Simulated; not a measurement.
## Trial inputs on Na

All trials start from this input:

```yaml
crystal:
  lattice:
    - [3.1966520447, -1.8565520294, 0.0]
    - [3.1966520447, 1.8565520294, 0.0]
    - [-2.1744518352, 0.0, 9.3648511597]
  atoms:
    - { symbol: Na, position: [0.0, 0.0, 0.0] }
    - { symbol: Na, position: [0.222415, 0.222415, 0.666676] }
    - { symbol: Na, position: [0.777585, 0.777585, 0.333324] }
basis:
  ecutwfc: 420
kpoints:
  mp_grid: { grid: [4, 4, 2] }
hamiltonian:
  xc: pbe
scf:
  occupations: { method: gaussian, width: 0.1 }
output:
  forces: true
  stress: true
  eigenvalues: true
```

Command:

```bash
dft run input.yaml --threads 1 --pin off --max-ram 1331MiB --backend cpu --events-out ev --progress --plain --runs-dir out
```

The run converges in 6 SCF iterations on 14 irreducible k-points: pressure 0.07 GPa, largest force 0.002 eV/Å, no gap.

The inputs are trials, many of them unsound on purpose. Their numbers show the effect of the settings and aren't properties of the material. Each trial's input is given as a difference from the reference's; energies are extrapolated to zero smearing where there is one, and pressure is positive in compression.

Trial 1:

```diff
 basis:
-  ecutwfc: 420
+  ecutwfc: 380
 hamiltonian:
-  xc: pbe
+  xc: rpbe
```

The run converges in 6 SCF iterations on 14 irreducible k-points: pressure 0.58 GPa, largest force 0.002 eV/Å, no gap. It warns that the cutoff lies under the recommended one, 420 eV for these potentials. Forces of RPBE on these PAW sets can be off by 10 %.

Trial 2:

```diff
-basis:
-  ecutwfc: 420
+basis: {}
 kpoints:
-  mp_grid: { grid: [4, 4, 2] }
+  mp_grid: { grid: [2, 2, 1] }
 scf:
-  occupations: { method: gaussian, width: 0.1 }
+  occupations: { method: tetrahedron_uncorrected }
+  max_iter: 30
+  convergence: { dr2_threshold: "1e-6 eV" }
 output:
+  efg: {}
```

The run converges in 6 SCF iterations on 3 irreducible k-points: energy 583 meV per atom above the reference, pressure 1.69 GPa, largest force 0.005 eV/Å, no gap. It warns that the printed bands weren't solved further after the SCF; that the SCF threshold is loose for the forces; that the SCF threshold is loose for the stress.

Trial 3:

```diff
 kpoints:
-  mp_grid: { grid: [4, 4, 2] }
+  mp_grid: { grid: [1, 1, 2] }
 scf:
-  occupations: { method: gaussian, width: 0.1 }
+  occupations: { method: cold, width: 0.13 }
```

The run converges in 6 SCF iterations on 2 irreducible k-points: energy 1.68 eV per atom below the reference, pressure -4.11 GPa, no gap.

Trial 4 (volume scaled):

```diff
 crystal:
   lattice:
-    - [3.1966520447, -1.8565520294, 0.0]
-    - [3.1966520447, 1.8565520294, 0.0]
-    - [-2.1744518352, 0.0, 9.3648511597]
+    - [3.3490989524, -1.9450901661, 0.0]
+    - [3.3490989524, 1.9450901661, 0.0]
+    - [-2.2781504716, 0.0, 9.811456727]
 scf:
-  occupations: { method: gaussian, width: 0.1 }
+  occupations: { method: methfessel_paxton, width: "0.005 Ry" }
```

The run converges in 6 SCF iterations on 14 irreducible k-points: energy 14.0 meV per atom above the reference, pressure -0.78 GPa, no gap.

Trial 5 (volume scaled):

```diff
 crystal:
   lattice:
-    - [3.1966520447, -1.8565520294, 0.0]
-    - [3.1966520447, 1.8565520294, 0.0]
-    - [-2.1744518352, 0.0, 9.3648511597]
+    - [3.165447458, -1.8384290251, 0.0]
+    - [3.165447458, 1.8384290251, 0.0]
+    - [-2.1532256054, 0.0, 9.2734347946]
 basis:
+  ecutrho_ratio: 3
 kpoints:
-  mp_grid: { grid: [4, 4, 2] }
+  mp_grid: { grid: [2, 2, 1] }
 scf:
-  occupations: { method: gaussian, width: 0.1 }
+  occupations: { method: fermi_dirac, width: "600 K" }
+  n_extra_bands: 20
+  mixing: { algorithm: anderson, beta: 0.53, preconditioner: kerker }
+  initial_density: { chi_scale: 0, normalization: atom }
+  max_iter: 92
 output:
+  dos: { method: smearing }
```

The run converges in 9 SCF iterations on 3 irreducible k-points: energy 397 meV per atom above the reference, pressure 1.21 GPa, largest force 0.008 eV/Å, no gap. It warns that the density cutoff lies under the recommended one.

Trial 6 (volume scaled):

```diff
 crystal:
   lattice:
-    - [3.1966520447, -1.8565520294, 0.0]
-    - [3.1966520447, 1.8565520294, 0.0]
-    - [-2.1744518352, 0.0, 9.3648511597]
+    - [2.9749091893, -1.7277681823, 0.0]
+    - [2.9749091893, 1.7277681823, 0.0]
+    - [-2.0236161633, 0.0, 8.7152374991]
-basis:
-  ecutwfc: 420
+basis: {}
```

The run converges in 6 SCF iterations on 14 irreducible k-points: energy 50.7 meV per atom above the reference, pressure 2.58 GPa, largest force 0.002 eV/Å, no gap.

Trial 7:

```diff
 hamiltonian:
-  xc: pbe
+  xc: lda
+  dispersion: d3bjatm
 scf:
-  occupations: { method: gaussian, width: 0.1 }
+  occupations: { method: methfessel_paxton }
+  n_extra_bands: 0
+  max_iter: 76
+accuracy: low
```

The program refuses the input:

```text
Error: inconsistent input (scf.n_extra_bands, scf.occupations.method): n_bands = 14 leaves no empty band above the 14 bands per channel that the deck's 27 electrons occupy, and the occupations search for the Fermi level (a smearing at a finite width, or tetrahedra): a level found among occupied bands alone can fill a metal as an insulator …
```

Next try, with these keys changed back:

```diff
 scf:
-  n_extra_bands: 0
```

The run converges in 7 SCF iterations on 14 irreducible k-points: pressure -1.31 GPa, no gap. It warns that the dispersion damping is borrowed from another functional.

Trial 8:

```diff
 basis:
-  ecutwfc: 420
+  ecutwfc: "18 Ha"
```

The run converges in 6 SCF iterations on 14 irreducible k-points: energy 0.42 meV per atom below the reference, pressure 0.07 GPa, largest force 0.002 eV/Å, no gap.

Trial 9 (origin moved):

```diff
 crystal:
   atoms:
-    - { symbol: Na, position: [0.0, 0.0, 0.0] }
-    - { symbol: Na, position: [0.222415, 0.222415, 0.666676] }
-    - { symbol: Na, position: [0.777585, 0.777585, 0.333324] }
+    - { symbol: Na, position: [0.123, 0.651, 0.265] }
+    - { symbol: Na, position: [0.345415, 0.873415, 0.931676] }
+    - { symbol: Na, position: [0.900585, 1.428585, 0.598324] }
 basis:
-  ecutwfc: 420
+  ecutwfc: 330
+  ecutrho_ratio: 4
 kpoints:
-  mp_grid: { grid: [4, 4, 2] }
+  mp_grid: { kspacing: 0.43 }
 hamiltonian:
-  xc: pbe
+  xc: revpbe
 scf:
-  occupations: { method: gaussian, width: 0.1 }
+  occupations: { method: methfessel_paxton, width: 0.02 }
```

The run converges in 5 SCF iterations on 18 irreducible k-points: pressure 0.40 GPa, no gap. It warns that the cutoff lies under the recommended one, 420 eV for these potentials.

Trial 10:

```diff
-basis:
-  ecutwfc: 420
+basis: {}
 hamiltonian:
-  xc: pbe
+  xc: lda
 scf:
-  occupations: { method: gaussian, width: 0.1 }
+  occupations: { method: tetrahedron }
+  n_extra_bands: 3
+  mixing: { beta: 0.35, ndim: 3 }
+  convergence: { dr2_threshold: "1e-2 eV" }
+  max_iter: 53
```

The run converges in 2 SCF iterations on 14 irreducible k-points: pressure -0.75 GPa, no gap. It warns that the printed bands weren't solved further after the SCF; that the SCF threshold is loose for the forces; that the SCF threshold is loose for the stress; that forces and stress under tetrahedra may miss the energy's slope.

Time and hardware: 11 of the runs behind this (inputs of 3 atoms) took 1.1 to 3 s of wall time each (median 2.4 s), on one thread (processor not recorded). Among them: RPBE single point, 2.1 s; PBE single point (7 runs), 1.1 to 3 s each; revPBE single point, 2.4 s; LDA+D3(BJ)+ATM single point, 3 s. Each time covers all that its run computed. The program was a development build.
